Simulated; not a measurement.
A plane-wave DFT run (scalar-relativistic PAW potentials unless the input names others): input and command.

```yaml
crystal:
  lattice:
    - [0.0, 3.2925, 3.2925]
    - [3.2925, 0.0, 3.2925]
    - [3.2925, 3.2925, 0.0]
  atoms:
    - { symbol: K, position: [0.0, 0.0, 0.0] }
    - { symbol: Br, position: [0.48657732, 0.5, 0.5] }
basis:
  ecutwfc: 420
kpoints:
  mp_grid: { grid: [6, 6, 6] }
hamiltonian:
  xc: PBE-sol
scf:
  occupations: { method: gaussian, width: 0.05 }
  max_iter: 60
output:
  forces: true
  eigenvalues: true
  stress: true
```

```bash
dft run input.yaml --threads 1 --pin off --max-ram 1228MiB --backend cpu --events-out ev --progress --plain --runs-dir out
```

**Question.** What is wrong with this input?

**Answer.** The program refuses it, because of an unknown functional (hamiltonian.xc: "pbe" → "PBE-sol"; the functional meant is spelt pbesol). With the sound run's settings it is accepted.

Abridged log:
```
Error: YAML parse error: error: line 14 column 7: hamiltonian.xc: unknown variant `PBE-sol`, expected one of `lda`, `lda-pw`, `pw92`, `pbe`, `pbesol`, `rpbe`, `revpbe`, `blyp`, `pbe0`, `revpbe0`, `b3lyp`, `b3lyp5`, `hse06`, `wpbeh`, `hiss`, `lc_wpbe`, `cam_b3lyp`, `hf`, `r2scan`, `r2scanh`, `r2scan0`, `r2scan50`
  --> <input>:14:7
   |
12 |   mp_grid: { grid: [6, 6, 6] }
13 | hamiltonian:
14 |   xc: PBE-sol
   |       ^ hamiltonian.xc: unknown variant `PBE-sol`, expected one of `lda`, `lda-pw`, `pw92`, `pbe`, `pbesol`, `rpbe`, `revpbe`, `blyp`, `pbe0`, `revpbe0`, `b3lyp`, `b3lyp5`, `hse06`, `wpbeh`, `hiss`, `lc_wpbe`, `cam_b3lyp`, `hf`, `r2scan`, `r2scanh`, `r2scan0`, `r2scan50`
15 | scf:
16 |   occupations: { method: gaussian, width: 0.05 }
   |
```